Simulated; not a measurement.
**V on a Ti site in BaTiO3**

All numbers are calculated (PBEsol, collinear spin, no spin-orbit coupling; PAW set soft_2, 420 eV, k-mesh 2×2×2 shifted by half a step), not measured.

The relaxed host crystal (Kohn–Sham gap 2.14 eV):

```
Ba Ti O
1.0
     3.94992    0.00000    0.00000
     0.00000    2.82845    2.83866
     0.00000   -2.82845    2.83866
Ba Ti O
1 1 3
Direct
  0.00000 0.00363 0.00363
  0.50000 0.51648 0.51648
  0.50000 0.98148 0.49032
  0.50000 0.49032 0.98148
  0.00000 0.48799 0.48799
```

Supercell of 30 atoms, rows of the matrix [[1,-1,-1],[-1,-1,-1],[0,1,-2]] times the cell vectors; V on a Ti site at (0.500, 0.516, 0.516) in fractions of the cell above. Atoms are relaxed at the host's cell. The cell loses 1 of its 6 Ti, so this is a heavily doped crystal.

Distances from the V atom (Å), by shell of the perfect crystal:

| shell | perfect crystal | relaxed, charge 0 |
| --- | --- | --- |
| 2 O | 1.87 | 1.82 |
| 2 O | 1.98 | 1.96 |
| 2 O | 2.15 | 2.10 |

| charge | moment of the cell (μB) | moment on V (μB) | gap of the cell on the mesh (eV) | carriers |
| --- | --- | --- | --- | --- |
| 0 | 1.00 | 0.52 | 0.00 | in a band of the host or near its edge |

On this mesh the host's own supercell has a gap of 2.32 eV.

At charge 0 a carrier lies in a band of the host or at its edge (levels aligned by the semicore states), so it isn't shown to be bound to the defect (semilocal functionals spread carriers too far and can miss a bound one), and no level is taken from that state.

No formation energy is given, since the neutral cell holds a carrier in a band.

Caveats: semilocal functionals make gaps too small, which shifts levels too; small supercell, so energies and levels can be off by tenths of an eV; the atoms kept the symmetry of the start, so a distorted state could lie lower.

Run times: 5 of the runs behind this needed 4.2 s to 1.9 min of wall time each (median 21 s), on 8 threads of Arm Neoverse V1. Of these: PBEsol single point (30 atoms), 4.2 s; PBEsol cell relaxation (5 atoms), 21 s; PBEsol phonon run, 39 s; PBEsol relaxation (30 atoms), 1.9 min. Launch command: `dft run input.yaml --threads 8 --pin off --max-ram 16384MiB --backend cpu --events-out ev --progress --plain --runs-dir out`. The times give a sense of scale, and aren't a controlled comparison. The machines were shared, and the program was a development build.
